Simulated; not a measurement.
## From barrier to diffusion: F in BP

Level of theory: DFT PBE, scalar-relativistic, plane waves, PAW. Settings: 420 eV cutoff, 2×2×2 k-mesh, shifted by half a step, Gaussian smearing of 0.02 eV, no spin polarisation.

Host crystal, relaxed:

```
CELL_PARAMETERS angstrom
0.00000 2.27410 2.27410
2.27410 0.00000 2.27410
2.27410 2.27410 0.00000
ATOMIC_POSITIONS crystal
B 0.00000 0.00000 0.00000
P 0.25000 0.25000 0.25000
```

In a supercell of 32 host sites with charge -1, interstitial F hops to an equivalent place, moving 3.22 Å. Climbing-image nudged elastic band at fixed cell; the order of the saddle wasn't checked, and the small cell leaves errors of about a tenth of an eV.

| image | path (Å) | E − E(0) (eV) |
| --- | --- | --- |
| 0 | 0.00 | 0.000 |
| 1 | 0.96 | 1.152 |
| 2 | 1.92 | 0.635 |
| 3 | 2.88 | 1.243 |
| 4 | 4.03 | 0.000 |

Task: What are the barriers forward and back, and what attempt frequency does the shape suggest?

Result: Forward 1.24 eV, back 1.24 eV, the ends being level. For a sinusoidal profile E_b sin²(πx/l), with the F atom alone moving, ν = (1/l)√(E_b/2m) = 5.5×10¹² s⁻¹, within an order of magnitude of the customary 10¹³ s⁻¹; a true prefactor needs the vibrations at the minimum and at the saddle.

Task: With ν = 10¹³ s⁻¹, give the forward jump rate along this one path, the wait 1/k for that jump, the diffusivity D ≈ l²k and the distance √(Dt) covered in an hour at 300, 600 and 1000 K, taking the host as solid throughout.

Result: k = ν exp(−E_b/k_BT):
```
T (K) k (1/s) wait (s) D (cm²/s)  √(Dt) in 1 h (nm)
  300  1.3×10⁻⁸   7.6×10⁷  1.4×10⁻²³           2.2×10⁻³
  600       363  2.8×10⁻³  3.8×10⁻¹³                368
 1000   5.4×10⁶  1.8×10⁻⁷   5.6×10⁻⁹            4.5×10⁴
```

D = l²k holds for six equivalent jumps in three dimensions (z l²k/6) and is a scale otherwise. Long-range transport needs a connected net of such jumps, and traps slow it. D is that of an interstitial already there. An error of 0.1 eV in the barrier changes k by a factor of 48 at 300 K and 3.2 at 1000 K.

Cost: 1 run of about 12 core-minutes, on Arm Neoverse V2 (shared hosts).